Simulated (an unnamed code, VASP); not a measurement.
# NaHF2 in two plane-wave programs

One calculation is typed for both programs; each brings its own data sets. How far apart do they land? The cell is taken from a series of runs on this material, whose earlier steps may have relaxed, scaled, displaced or heated it; both programs get it as it stands.

Program: the unnamed code. Level of theory: plane waves, with VASP 6.6.1 beside it; PBEsol. Results are calculated unless marked as measured.

**1. The structure**

It takes space group R-3m (No. 166, trigonal). Conventional cell: a = 3.477 Å, b = 3.477 Å, c = 13.740 Å, α = 90.00°, β = 90.00°, γ = 120.00°. Na has 6 F at 2.31 Å nearest. H has 2 F at 1.14 Å nearest. Nearest to F lie 1 H at 1.14 Å and 3 Na at 2.31 Å. Farther neighbours and most contacts between anions are not listed.

As a file:

```cif
data_structure
_symmetry_space_group_name_H-M 'P 1'
_symmetry_Int_Tables_number 1
_cell_length_a 5.0005
_cell_length_b 5.0005
_cell_length_c 5.0005
_cell_angle_alpha 40.689
_cell_angle_beta 40.689
_cell_angle_gamma 40.689
_cell_volume 47.95
loop_
_atom_site_label
_atom_site_type_symbol
_atom_site_fract_x
_atom_site_fract_y
_atom_site_fract_z
_atom_site_occupancy
Na1 Na 0.00000 0.00000 0.00000 1
H2 H 0.50000 0.50000 0.50000 1
F3 F 0.41688 0.41688 0.41688 1
F4 F 0.58312 0.58312 0.58312 1
```

**2. The unnamed code: relaxation of cell and atoms, PBEsol, pair 1**

The unnamed code runs on its default PAW (the set named soft_2) files.

The relaxed volume is the usual yardstick between codes: in a stiff, nearly cubic crystal its relative difference is about their pressure difference at one cell divided by the bulk modulus.

Input file input.yaml:

```yaml
crystal:
  lattice:
    - [1.7385101019, 1.0037291088, 4.5798708014]
    - [-1.7385101019, 1.0037291088, 4.5798708014]
    - [0.0, -2.0074587171, 4.5798706919]
  atoms:
    - { symbol: Na, position: [1.0, 0.0, 0.0] }
    - { symbol: H, position: [0.5, 0.5, 0.5] }
    - { symbol: F, position: [0.4168751171, 0.4168751171, 0.4168751171] }
    - { symbol: F, position: [0.5831248829, 0.5831248829, 0.5831248829] }
kpoints:
  mp_grid: { grid: [9, 9, 9] }
hamiltonian:
  xc: pbesol
scf:
  occupations: { method: fixed }
output:
  forces: true
  stress: true
  eigenvalues: true
relax:
  adjacent_minimum: "off"
  f_tol: 0.001
  max_steps: 60
  cell: { stress_tol: 0.01 }
```

Run with:

```console
$ dft run input.yaml --threads 2 --pin off --max-ram 5120MiB --backend cpu --events-out ev --progress --plain --runs-dir out
```

Numbers of over 12 decimals in the logs are rounded to 6 here.

Log:

```text
basis.fft_grid_basis auto: the FFT boxes are laid along the combinations [[1, 0, -1], [0, 1, -1], [0, 0, 1]] of the cell's own vectors, 3.477, 3.477 and 5.001 Å long. The dense box has 24×24×36 points. Along the cell's own vectors, as sized, it would have 36×36×36, 2.25 times as many. Of the 12 symmetry operations that the crystal satisfies within crystal.symmetry.tolerance (time reversal apart; of a slab, those that [...]
Engine: dft, aarch64-unknown-linux-gnu
Pseudopotentials: kind: paw
Pseudopotential: Na, paw, valence charge 9, recommended cutoff 420 eV (normal), Na.paw
Pseudopotential: H, paw, valence charge 1, recommended cutoff 420 eV (normal), H.paw
Pseudopotential: F, paw, valence charge 7, recommended cutoff 420 eV (normal), F.paw
Functional definition: PBEsol
  exchange = pbesol_x
  correlation = pbesol_c
Crystal: 4 atoms, lattice volume = 47.951 Å³
Basis set: ecut = 420 eV, 957 PW (Γ), FFT grids on a1−a3, a2−a3, a3, exchange–correlation on 48×48×72 points (8 copies of the dense FFT grid, shifted against one another)
Bands: 16, of which v1, the nominal top of the filled ones, is band 12 counted from 1 (11 counted from 0)
Symmetry: 12 space group operations
Space group: R-3m (ITA 166), of the structure as read, at distance tolerance 3.6e-5 Å
k-points: 85 of 729
Non-local potential: Na, projectors of the file, l = 0: 3, l = 1: 2, l = 2: 1
Non-local potential: H, projectors of the file, l = 0: 2, l = 1: 1
Non-local potential: F, projectors of the file, l = 0: 2, l = 1: 2, l = 2: 1
PAW form: soft (Blöchl's): semilocal exchange-correlation on the pseudo side does not see the compensation charge
PAW frozen core: Na, regenerated for the run's functional, and the local potential with it (the file was generated under x = pbe(κ = 0.804, μ = 0.219515), c = pbe(β = 0.066725))
PAW frozen core: F, regenerated for the run's functional, and the local potential with it (the file was generated under x = pbe(κ = 0.804, μ = 0.219515), c = pbe(β = 0.066725))
PAW one-centre angular grid: Na, 110 points (default); XC on 64 Gauss nodes
PAW one-centre angular grid: H, 110 points (default); XC on 64 Gauss nodes
PAW one-centre angular grid: F, 110 points (default); XC on 64 Gauss nodes
Initial density: superposition of atomic densities (neutral atoms: chi_scale 0, normalization atom), corrected by the library's trained network
Initial wavefunctions: pseudopotential atomic-orbital guess
Functional: x = pbesol(κ = 0.804, μ = 0.123457), c = pbesol(β = 0.046)
SCF iter   1: F=—  HF=-3095.913812 eV  |F-HF|=—  |Δ(HF+E_count)|=         —  Δρ=9.48e-3  dr2=2.31e-2  ethr=1.77e-3  ⟨swp⟩=4.1  Hψ=6368  notcnv=0  defer=126
preconditioner: auto → none  [insulator: Δε(μ)=6.768 eV  Ē_g=22.293 eV  n_scr=14 (ndim 8)  ℏωp=25.2 eV  f_vac=0.263  ε∞_Penn≈2.3]
SCF iter   2: F=—  HF=-3095.907729 eV  |F-HF|=—  |Δ(HF+E_count)|=   6.08e-3  Δρ=3.34e-3  dr2=2.95e-3  ethr=9.65e-5  ⟨swp⟩=2.0  Hψ=3107  notcnv=0  defer=170
SCF iter   3: F=—  HF=-3095.906885 eV  |F-HF|=—  |Δ(HF+E_count)|=   8.44e-4  Δρ=6.30e-4  dr2=5.51e-5  ethr=1.23e-5  ⟨swp⟩=2.0  Hψ=2276  notcnv=0  defer=170
SCF iter   4: F=—  HF=-3095.906979 eV  |F-HF|=—  |Δ(HF+E_count)|=   9.38e-5  Δρ=1.57e-4  dr2=2.78e-6  ethr=2.29e-7  ⟨swp⟩=2.2  Hψ=2359  notcnv=0  defer=170
iter 5 did not close the SCF: its close was put off for the readings that it lacked (scf_convergence_deferred on its scf_iter line)
SCF iter   5: F=-3095.906993 eV  HF=-3095.906992 eV  |F-HF|=1.75e-7  |Δ(HF+E_count)|=   1.33e-5  Δρ=1.94e-5  dr2=6.38e-8  ethr=1.16e-8  ⟨swp⟩=2.0  Hψ=2420  notcnv=0  defer=170
SCF iter   6: F=-3095.906993 eV  HF=-3095.906993 eV  |F-HF|=2.28e-9  |Δ(HF+E_count)|=   1.97e-7  Δρ=2.36e-6  dr2=1.57e-9  ethr=2.66e-10  ⟨swp⟩=5.8  Hψ=7051  notcnv=0
SCF 1 converged in 6 iterations: F = -3095.906993 eV  dr2 = 1.57e-9
  greatest PAW one-centre occupation: 0.999 electrons in one spin orbital (limit 2), on the Na atom at site 0 (counted from 0), in its partial waves of l = 0
relax step   1: F+E_penalty+E_count = -3095.90699264 eV  Δ(F+E_penalty+E_count) = +0.000e0 eV  max|allowed force component| = 6.059e-4 eV/Å  Δτ_max = 0.0000 Å  P = -0.001 GPa  Ω = 47.951 Å³  (6 SCF iters, dr2 threshold 1.00e-7 eV, accepted)
[...]
relax step   2: F+E_penalty+E_count = -3095.90696185 eV  Δ(F+E_penalty+E_count) = +3.079e-5 eV  max|allowed force component| = 6.565e-5 eV/Å  Δτ_max = 0.0004 Å  P = +0.001 GPa  Ω = 47.956 Å³  energy of the carried Pulay correction = -3.627e-5 eV  (4 SCF iters, dr2 threshold 3.60e-9 eV, accepted)
[...]
relax step   3: F+E_penalty+E_count = -3095.90692729 eV  Δ(F+E_penalty+E_count) = +3.457e-5 eV  max|allowed force component| = 2.959e-4 eV/Å  Δτ_max = 0.0003 Å  P = +0.002 GPa  Ω = 47.963 Å³  energy of the carried Pulay correction = -7.224e-5 eV  (4 SCF iters, dr2 threshold 6.69e-10 eV, accepted)
[...]
relax step   4: F+E_penalty+E_count = -3095.90704143 eV  Δ(F+E_penalty+E_count) = -1.141e-4 eV  max|allowed force component| = 2.409e-4 eV/Å  Δτ_max = 0.0000 Å  P = +0.005 GPa  Ω = 47.963 Å³  stress off target by 7.76e-3 GPa  SCF on the basis re-selected at this cell (its energy is not comparable with the rows above)  (6 SCF iters)
basis re-selected at this cell: Δ(F+E_penalty+E_count) = -1.141e-4 eV, ΔP = +0.003 GPa vs the last step (what re-selecting the basis moved, of the pressure what is left beyond the Pulay correction that the steps carried, after the strain that the cell walked since its last selection, with what the two solves' SCF thresholds leave and, on support functions, any second-order correction that the steps lacked; it is no m [...]
SCF converged after 6 iterations
Free energy (F): -3095.907041 eV
Harris-Foulkes:  -3095.907041 eV  (|F-HF|=9.09e-13)
Internal energy: -3095.907041 eV  (E = F + TS)
E sigma→0 (E₀):  -3095.907041 eV
Fermi energy:    -1.779907 eV
--- Per-component energies (eV) ---
  E_band       = -339.179126
  E_kinetic    = 547.400727
  E_local      = -2675.086730  (includes V_loc(G=0)·N_el)
  E_nonlocal   = 265.188248
  E_hartree    = 979.530644
  E_xc         = -204.806683
  E_vxc        = -264.319441  (∫ρ·V_xc dr)
  E_paw        = -641.499444  (= ΣΔE_a)
  E_vpaw       = -171.426467  (= ΣTr[D̂ρ^β])
  E_aug_tail   = 0.003254  (compensation charges beyond the density's cutoff)
  E_ewald      = -1366.776636
  E_core_change = 0.139579  (= ΣΔE_core)
  E_smearing   = -0.000000  (= −TS)
  E_closure    = 0.000000  (closes the sum)
  Σ components = -3095.907041   (vs F -3095.907041, Δ=0.00e0)
--- Forces (eV/Å), atoms counted from 1 ---
  atom   1  Na     0.00000000     0.00000000    -0.00000000
  atom   2  H      0.00000000    -0.00000000    -0.00000000
  atom   3  F      0.00000000    -0.00000000     0.00024093
  atom   4  F      0.00000000     0.00000000    -0.00024093
  max |Σ_I F_I| component: 3.47e-18 eV/Å
--- Stress (GPa, compression-positive) ---
        0.007761       0.000000      -0.000000
        0.000000       0.007761       0.000000
       -0.000000       0.000000      -0.001875
  P = ⅓ Tr σ = 0.0045 GPa (0.045 kbar)
--- Band table (eV; the first three rows and the last of 85) ---
  k-point 0: bands = [... 8 lower, -2.2740, -2.0132, -2.0132, -1.9373, 5.1272, 11.4429, 12.6865, 15.6686]
  k-point 1: bands = [... 8 lower, -2.2928, -2.0964, -2.0238, -1.9070, 5.4583, 11.5326, 12.8266, 15.4678]
  k-point 2: bands = [... 8 lower, -2.3406, -2.2032, -2.0509, -1.9348, 6.3382, 11.7164, 13.2140, 14.0301]
  k-point 84: bands = [... 8 lower, -2.5672, -2.5035, -1.8368, -1.7933, 7.1172, 8.2843, 14.2975, 15.7407]
--- Relaxed structure (3 steps of the walk, 3 accepted, 1 SCFs on fresh bases) ---
  F+E_penalty+E_count = -3095.90704143 eV   max|allowed force component| = 2.409e-4 eV/Å   (the final SCF, on the basis selected at the relaxed cell)
  cell:  # Å, volume = 47.9626 Å³
    - [1.739325, 1.004200, 4.576678]
    - [-1.739325, 1.004200, 4.576678]
    - [0, -2.008400, 4.576678]
  atoms:
    - { symbol: Na, position: [1.000000, 0.0, 5.551115123125783e-17] }
    - { symbol: H, position: [0.500000, 0.500000, 0.500000] }
    - { symbol: F, position: [0.416821, 0.416821, 0.416821] }
    - { symbol: F, position: [0.583179, 0.583179, 0.583179] }
```

Run time: 11 s. Hardware: 2 threads of Arm Neoverse N1, shared host; peak memory 0.35 GiB.

**3. VASP: relaxation of cell and atoms, PBEsol, pair 1**

The same cell, functional and mesh now go to VASP, with its own data sets.

Lines of VASP's logs that name or quote its potential files are left out.

Input file INCAR:

```
SYSTEM = NaHF2
PREC = Accurate
ENCUT = 600
EDIFF = 1E-07
NELM = 120
ISMEAR = 0
SIGMA = 0.01
LREAL = .FALSE.
ALGO = Normal
GGA = PS
NBANDS = 17
LORBIT = 11
LWAVE = .FALSE.
LCHARG = .FALSE.
ISIF = 3
IBRION = 2
NSW = 80
EDIFFG = -0.005
LASPH = .TRUE.
GGA_COMPAT = .FALSE.
NELMIN = 4
EFERMI = MIDGAP
KPAR = 2
```

Input file POSCAR:

```
NaHF2
1.0
    1.7385100000      1.0037290000      4.5798710000
   -1.7385100000      1.0037290000      4.5798710000
    0.0000000000     -2.0074590000      4.5798710000
Na H F
1 1 2
Direct
    0.0000000000      0.0000000000      0.0000000000
    0.5000000000      0.5000000000      0.5000000000
    0.4168750968      0.4168750968      0.4168750968
    0.5831249032      0.5831249032      0.5831249032
```

Input file KPOINTS:

```
Automatic mesh
0
Gamma
9 9 9
0 0 0
```

The projector-augmented-wave data sets are Na_pv, H and F (PBE family, release 64).

Run with:

```console
$ mpirun -np 2 vasp_std
```

Log:

```text
[banner, memory and clock lines left out]
running    2 mpi-ranks, on    1 nodes
 distrk:  each k-point on    1 cores,    2 groups
 distr:  one band on    1 cores,    1 groups

 POSCAR found type information on POSCAR NaH F
 POSCAR found :  3 types and       4 ions
|                                                                             |
|               ----> ADVICE to this user running VASP <----                  |
|                                                                             |
|     You enforced a specific xc type in the INCAR file but a different       |
|     [... a line on the potential file left out ...]
|     I HOPE YOU KNOW WHAT YOU ARE DOING!                                     |
|                                                                             |

 LDA part: xc-table for (Slater+PW92), standard interpolation
 POSCAR, INCAR and KPOINTS ok, starting setup
 FFT: planning ... GRIDC
 FFT: planning ... GRID_SOFT
 FFT: planning ... GRID
 WAVECAR not read
 entering main loop
       N       E                     dE             d eps       ncg     rms          rms(c)
DAV:   1     0.210047473739E+03    0.21005E+03   -0.13294E+04  2922   0.156E+03
DAV:   2    -0.373122471548E+01   -0.21378E+03   -0.20436E+03  3286   0.410E+02
DAV:   3    -0.186326314093E+02   -0.14901E+02   -0.14860E+02  3749   0.109E+02
DAV:   4    -0.188309140727E+02   -0.19828E+00   -0.19818E+00  3532   0.132E+01
DAV:   5    -0.188340266292E+02   -0.31126E-02   -0.31124E-02  3625   0.155E+00    0.635E+00
DAV:   6    -0.177117227805E+02    0.11223E+01   -0.36478E+00  3086   0.161E+01    0.223E+00
DAV:   7    -0.176974177772E+02    0.14305E-01   -0.66691E-02  3301   0.233E+00    0.137E+00
DAV:   8    -0.177060102620E+02   -0.85925E-02   -0.36864E-02  3008   0.243E+00    0.165E-01
DAV:   9    -0.177078989440E+02   -0.18887E-02   -0.43508E-03  3365   0.562E-01    0.903E-02
DAV:  10    -0.177088419256E+02   -0.94298E-03   -0.76200E-04  2964   0.318E-01    0.198E-02
DAV:  11    -0.177088506974E+02   -0.87718E-05   -0.58658E-05  3842   0.779E-02    0.118E-02
DAV:  12    -0.177088624634E+02   -0.11766E-04   -0.21477E-05  2969   0.437E-02    0.573E-03
DAV:  13    -0.177088624422E+02    0.21211E-07   -0.23359E-06  3895   0.177E-02    0.122E-03
DAV:  14    -0.177088625158E+02   -0.73659E-07   -0.20905E-07  2982   0.423E-03
   1 F= -.17708863E+02 E0= -.17708863E+02  d E =-.177089E+02
[...]
2 F= -.17708981E+02 E0= -.17708981E+02  d E =-.118814E-03
[...]
3 F= -.17709030E+02 E0= -.17709030E+02  d E =-.167542E-03
[...]
4 F= -.17709152E+02 E0= -.17709152E+02  d E =-.122061E-03
[...]
5 F= -.17709210E+02 E0= -.17709210E+02  d E =-.180138E-03
[...]
6 F= -.17709212E+02 E0= -.17709212E+02  d E =-.182365E-03
 curvature:  -1.48 expect dE=-0.123E-04 dE for cont linesearch -0.553E-08
 trial: gam= 0.02238 g(F)=  0.408E-05 g(S)=  0.424E-05 ort = 0.925E-06 (trialstep = 0.116E+01)
 search vector abs. value=  0.848E-05
 bond charge predicted
       N       E                     dE             d eps       ncg     rms          rms(c)
DAV:   1    -0.177092256586E+02   -0.13232E-04   -0.22527E-03  2915   0.431E-01    0.220E-02
DAV:   2    -0.177092232450E+02    0.24136E-05   -0.32390E-05  3239   0.548E-02    0.126E-02
DAV:   3    -0.177092210088E+02    0.22362E-05   -0.15225E-06  3715   0.150E-02    0.303E-03
DAV:   4    -0.177092209009E+02    0.10790E-06   -0.20731E-07  3307   0.497E-03    0.590E-04
DAV:   5    -0.177092209038E+02   -0.28440E-08   -0.87543E-09  1486   0.135E-03
   7 F= -.17709221E+02 E0= -.17709221E+02  d E =-.848129E-05
 ZBRENT: can't locate minimum, use default step
 trial-energy change:   -0.000008  1 .order   -0.000009   -0.000010   -0.000008
 step:   4.6519(harm=  5.3425)  dis= 0.00142  next Energy=   -17.709235 (dE=-0.223E-04)
 reached required accuracy - stopping structural energy minimisation
```

From OUTCAR (step 3):

```text
ion  position               nearest neighbor table
   1  0.000  0.000  0.000-   4 2.31   4 2.31   3 2.31   3 2.31   4 2.31   3 2.31
   2  0.500  0.500  0.500-   3 1.14   4 1.14
   3  0.417  0.417  0.417-   2 1.14   1 2.31   1 2.31   1 2.31
   4  0.583  0.583  0.583-   2 1.14   1 2.31   1 2.31   1 2.31

  LATTYP: Found a trigonal (rhomboedric) cell.
 ALAT       =     5.0005107041
 COS(alpha) =     0.7582559957

 Subroutine GETGRP returns: Found 12 space group operations
 (whereof 12 operations were pure point group operations)

The static configuration has the point symmetry D_3d.

 Found     85 irreducible k-points:

   k-points           NKPTS =     85   k-points in BZ     NKDIM =     85   number of bands    NBANDS=     17

   dimension x,y,z NGX =    40 NGY =   40 NGZ =   40
   dimension x,y,z NGXF=    80 NGYF=   80 NGZF=   80

   ENCUT  =  600.0 eV  44.10 Ry    6.64 a.u.   9.99  9.99  9.99*2*pi/ulx,y,z

   NELECT =      22.0000    total number of electrons

 k-points in reciprocal lattice and weights: Automatic mesh
   0.00000000  0.00000000  0.00000000       0.001
   0.11111111 -0.00000000 -0.00000000       0.008
   0.22222222 -0.00000000 -0.00000000       0.008
   0.33333333  0.00000000 -0.00000000       0.008
   0.44444444 -0.00000000 -0.00000000       0.008
   0.11111111  0.11111111 -0.00000000       0.008
   0.22222222  0.11111111 -0.00000000       0.016
   0.33333333  0.11111111 -0.00000000       0.016
   0.44444444  0.11111111 -0.00000000       0.016
[...]
0.44444444  0.44444444  0.44444444       0.003
  -0.44444444  0.44444444  0.44444444       0.008

 average (electrostatic) potential at core
       1 -47.8797       2 -38.0160       3 -79.5406       4 -79.5406

 E-fermi :  -0.4857

 k-point     1 :       0.0000    0.0000    0.0000
  band No.  band energies     occupation
    ...
      7      -4.4295      2.00000
      8      -4.4295      2.00000
      9      -4.1741      2.00000
     10      -4.1741      2.00000
     11      -4.1086      2.00000
     12       2.9672      0.00000
     13       9.2985      0.00000
     14      10.5616      0.00000
     15      13.4221      0.00000
     16      15.1414      0.00000
    ...

 k-point     2 :       0.1111   -0.0000   -0.0000
  band No.  band energies     occupation
    ...
      7      -4.5872      2.00000
      8      -4.4491      2.00000
      9      -4.2625      2.00000
     10      -4.1850      2.00000
     11      -4.0753      2.00000
     12       3.3012      0.00000
     13       9.3928      0.00000
     14      10.6976      0.00000
     15      13.2459      0.00000
     16      13.9453      0.00000
    ...

 k-point     3 :       0.2222   -0.0000   -0.0000
  band No.  band energies     occupation
    ...
      7      -4.9512      2.00000
      8      -4.4983      2.00000
      9      -4.3719      2.00000
     10      -4.2123      2.00000
     11      -4.1040      2.00000
     12       4.1873      0.00000
     13       9.5836      0.00000
     14      11.0778      0.00000
     15      11.9031      0.00000
     16      13.3905      0.00000
    ...

  Total       -0.0096092     -0.0096092      0.0178553      0.0000000     -0.0000000     -0.0000000
  in kB       -0.3232138     -0.3232139      0.6005800      0.0000000     -0.0000000     -0.0000000
  external PRESSURE =      -0.0152826 kB  Pullay stress =       0.0000000 kB

  energy-cutoff  :      600.00
  volume of cell :       47.63
      direct lattice vectors                 reciprocal lattice vectors
     1.733336640  1.000742160  4.576680754     0.288460988  0.166543010  0.072833000
    -1.733336640  1.000742160  4.576680754    -0.288460988  0.166543010  0.072833000
     0.000000000 -2.001485315  4.576680754     0.000000000 -0.333086020  0.072832964

 POSITION                                       TOTAL-FORCE (eV/Angst)
 -----------------------------------------------------------------------------------
      0.00000      0.00000      0.00000         0.000000     -0.000000      0.000000
      0.00000     -0.00000      6.86502         0.000000     -0.000000      0.000000
      0.00000     -0.00000      5.72147         0.000000     -0.000000      0.002063
      0.00000     -0.00000      8.00857        -0.000000      0.000000     -0.002063
 -----------------------------------------------------------------------------------
    total drift:                               -0.000000     -0.000000      0.000000

  FREE ENERGIE OF THE ION-ELECTRON SYSTEM (eV)
  ---------------------------------------------------
  free  energy   TOTEN  =       -17.7092209038 eV

  energy  without entropy=      -17.7092209038  energy(sigma->0) =      -17.70922090

 reached required accuracy - stopping structural energy minimisation

 total charge
# of ion       s       p       d       tot
------------------------------------------
    1        0.043   5.991   0.000   6.033
    2        0.457   0.124   0.000   0.581
    3        1.726   4.402   0.000   6.127
    4        1.726   4.402   0.000   6.127
--------------------------------------------------
tot          3.951  14.918   0.000  18.869

[... 3 further parts left out ...]
```

CONTCAR:

```
NaHF2
   1.00000000000000
     1.7333366403295687    1.0007421595840313    4.5766807539725454
    -1.7333366403295687    1.0007421595840313    4.5766807539725454
     0.0000000000000000   -2.0014853154946901    4.5766807538199155
  Na              H               F
     1     1     2
Direct
     0.0000000000000000    0.0000000000000000    0.0000000000000000
     0.5000000000000000    0.5000000000000000    0.5000000000000000
     0.4167119140741522    0.4167119140741522    0.4167119140741244
     0.5832880859258478    0.5832880859258478    0.5832880859258756
```

**4. Comparison**

Known differences besides the potentials themselves: fixed occupations in the unnamed code, narrow Gaussian smearing in VASP; the data sets hold 24 valence electrons in the unnamed code (on its default PAW (the set named soft_2) files) and 22 in VASP; the cutoff is 420 eV in the unnamed code and 600 eV in VASP; the unnamed code makes its cores anew for this functional, VASP keeps those of its PBE data sets; the unnamed code adds a Pulay correction to the stress that steers its cell, VASP none. Total energies have different zeros and are not compared.

Both answers:

```csv
quantity,unnamed code,VASP,difference
volume (Å³),47.96,47.63,+0.69 %
"edge a after relaxation, in the typed setting (Å)",4.998,4.995,+0.06 %
```

(Continued in part 2 of 2.)

[Lines on the potential files, build, host, timing and source positions are cut from VASP's logs without a mark.]

[Logs are printed without paths, hosts, clocks, repeated set-up lines and the standing remarks that a program may print on its own settings, such as how far it seeks lower states.]

[Hosts, paths, dates, database ids (printed as entryN), source tags and the programs' standing remarks are cut or masked in the printed files.]

[VASP runs that did not converge can be left out without a line of their own.]
